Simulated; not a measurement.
# ZnS: a single-point run

The task is a single point on ZnS that gives the gradients at the nuclei.

Computed with an electronic-structure code (DFT, PBE, plane-wave PAW, default files, scalar-relativistic, unless a step's input says otherwise).

## 1. The starting structure

Symmetry: P6_3mc, No. 186, hexagonal system. Conventional cell: a = 3.809 Å, b = 3.809 Å, c = 12.453 Å, α = 90.00°, β = 90.00°, γ = 120.00°. Zn (site symmetry 3m) has 4 S at 2.33 to 2.34 Å as nearest neighbours. Zn (site symmetry 3m) is surrounded by 4 S at 2.33 Å. Around S (site symmetry 3m) lie 4 Zn at 2.33 to 2.34 Å. S (site symmetry 3m) is surrounded by 4 Zn at 2.33 Å.

As a file:

```xyz
8
Lattice="3.8090 0.0000 0.0000 -1.9045 3.2986 0.0000 0.0000 0.0000 12.4526" Properties=species:S:1:pos:R:3 pbc="T T T"
Zn    1.9045    1.0995    9.3385
Zn    0.0000    2.1991    3.1122
Zn    0.0000    0.0000    6.2263
Zn    0.0000    0.0000    0.0000
S     1.9045    1.0995   11.6772
S     0.0000    2.1991    5.4509
S     0.0000    0.0000    8.5592
S     0.0000    0.0000    2.3329
```

## 2. The run

input.yaml

```yaml
crystal:
  lattice:
    - [3.8089500615, 0.0, 0.0]
    - [-1.9044750307, 3.298647515, 0.0]
    - [0.0, 0.0, 12.45259869]
  atoms:
    - { symbol: Zn, position: [0.6666666667, 0.3333333333, 0.7499255] }
    - { symbol: Zn, position: [0.3333333333, 0.6666666667, 0.2499255] }
    - { symbol: Zn, position: [0.0, 0.0, 0.5000013] }
    - { symbol: Zn, position: [0.0, 0.0, 1.3e-06] }
    - { symbol: S, position: [0.6666666667, 0.3333333333, 0.93773152] }
    - { symbol: S, position: [0.3333333333, 0.6666666667, 0.43773152] }
    - { symbol: S, position: [0.0, 0.0, 0.68734068] }
    - { symbol: S, position: [0.0, 0.0, 0.18734068] }
kpoints:
  mp_grid: { grid: [8, 8, 3] }
scf:
  occupations: { method: fermi_dirac, width: 0.02 }
  convergence: { dr2_threshold: 0.0 }
  max_iter: 100
hamiltonian:
  xc: pbe
  pseudopotentials: { kind: paw }
output:
  forces: true
  stress: true
  populations: true
  efg:
    quadrupole_moments_barn: { Zn: 0.122, S: -0.0694 }
    contact_densities: true
```

Started as:

```sh
$ dft run input.yaml --threads 1 --pin off --max-ram 3072MiB --backend cpu --events-out ev --progress --plain --runs-dir out
```

The program printed:

```text
Error: invalid value for `scf.convergence.dr2_threshold`: must be finite and > 0; got 0 eV
```

Run time: 0.02 s. Hardware: 1 thread of Arm Neoverse V2, shared host; peak memory 0.031 GiB.

## 3. What went wrong

Nothing was computed: the input was turned down at the start. Its message: «invalid value for `scf.convergence.dr2_threshold`: must be finite and > 0; got 0 eV»

Look at the input: scf.convergence.dr2_threshold is 0.0. The program checks this value's range before starting, and it fails the check.

Remedy: delete scf.convergence.dr2_threshold (the default then holds).

## 4. Again, with the input mended

Other changes include scf.max_iter.

input.yaml: that of step 2 with these lines changed.

```diff
@@ -18,4 +18,2 @@
   occupations: { method: fermi_dirac, width: 0.02 }
-  convergence: { dr2_threshold: 0.0 }
-  max_iter: 100
 hamiltonian:
```

Started as:

```sh
$ dft run input.yaml --threads 1 --pin off --max-ram 3072MiB --backend cpu --events-out ev --progress --plain --runs-dir out
```

From the output:

```text
[...]
Basis set: ecut = 420 eV, 3041 PW (Γ), exchange–correlation on 54×54×180 points (8 copies of the dense FFT grid, shifted against one another)
[...]
k-points: 20 of 192 (time reversal used)
[...]
SCF iter   1: F=—  HF=-16890.890710 eV  |F-HF|=—  |Δ(HF+E_count)|=         —  Δρ=6.00e-4  dr2=8.25e-4  ethr=1.77e-3  ⟨swp⟩=9.7  Hψ=3947  notcnv=0
preconditioner: auto → Resta (q_TF=auto, 2.397 Å⁻¹)  ε∞=6.6  [insulator: Δε(μ)=2.181 eV  Ē_g=10.674 eV  σ=0.020 eV  W_gap=1.00  n_scr=38 (ndim 8)  ℏωp=25.2 eV  f_vac=0.032  D(μ)=0.00/eV (n_scr^D=0)  ε∞_Penn≈6.6]
SCF iter   2: F=—  HF=-16890.892021 eV  |F-HF|=—  |Δ(HF+E_count)|=   1.31e-3  Δρ=5.03e-4  dr2=3.51e-4  ethr=1.15e-6  ⟨swp⟩=3.0  Hψ=2138  notcnv=0  defer=32
[...]
SCF iter   6: F=—  HF=-16890.891986 eV  |F-HF|=—  |Δ(HF+E_count)|=   5.27e-7  Δρ=1.14e-5  dr2=3.45e-7  ethr=3.41e-9  ⟨swp⟩=2.6  Hψ=1460  notcnv=0  defer=32
SCF iter   7: F=-16890.891986 eV  HF=-16890.891986 eV  |F-HF|=7.85e-8  |Δ(HF+E_count)|=   9.94e-8  Δρ=7.07e-6  dr2=5.18e-8  ethr=1.39e-10  ⟨swp⟩=8.8  Hψ=3779  notcnv=0
[...]
SCF converged after 7 iterations
Free energy (F): -16890.891986 eV
[...]
E sigma→0 (E₀):  -16890.891986 eV
Fermi energy:    7.007801 eV
[...]
  P = ⅓ Tr σ = 2.3010 GPa (23.010 kbar)
[...]
```

It took 15 s on 1 thread of Arm Neoverse V2, shared host; peak memory 0.42 GiB.

The printed gradients, by site:

```tsv
site	atoms	first shell	V_zz (10²¹ V/m²)	η	C_Q (MHz)
Zn1	1, 2	4 S at 2.33–2.34 Å	-0.014	0.00	-0.042 (⁶⁷Zn)
Zn3	3, 4	4 S at 2.33 Å	0.12	0.00	0.353 (⁶⁷Zn)
S5	5, 6	4 Zn at 2.33–2.34 Å	0.14	0.00	-0.236 (³³S)
S7	7, 8	4 Zn at 2.33 Å	0.057	0.00	-0.096 (³³S)
```

Conventions: |V_zz| ≥ |V_yy| ≥ |V_xx|, η = (V_xx − V_yy)/V_zz, C_Q = eQV_zz/h. Quadrupole moments are those of Pyykkö's year-2017 table.

## 5. What came out

| quantity | value |
| --- | --- |
| first try | refused |
| cause | value out of range |
| second try | converged, 7 SCF cycles |
| energy (zero set by the potentials) | -16890.8920 eV |
| pressure | 2.30 GPa |
| gap on the mesh | 2.19 eV |
| largest force | 0.013 eV/Å |
| largest V_zz in size | 0.14 × 10²¹ V/m² at S5 |

What this shows: With the input mended the run converges in 7 SCF cycles. The largest force in the second run is 0.013 eV/Å, so the atoms are close to their relaxed places.

These are semilocal Kohn-Sham gaps, which aren't the measured quantity. Such gaps usually fall short of the measured ones.
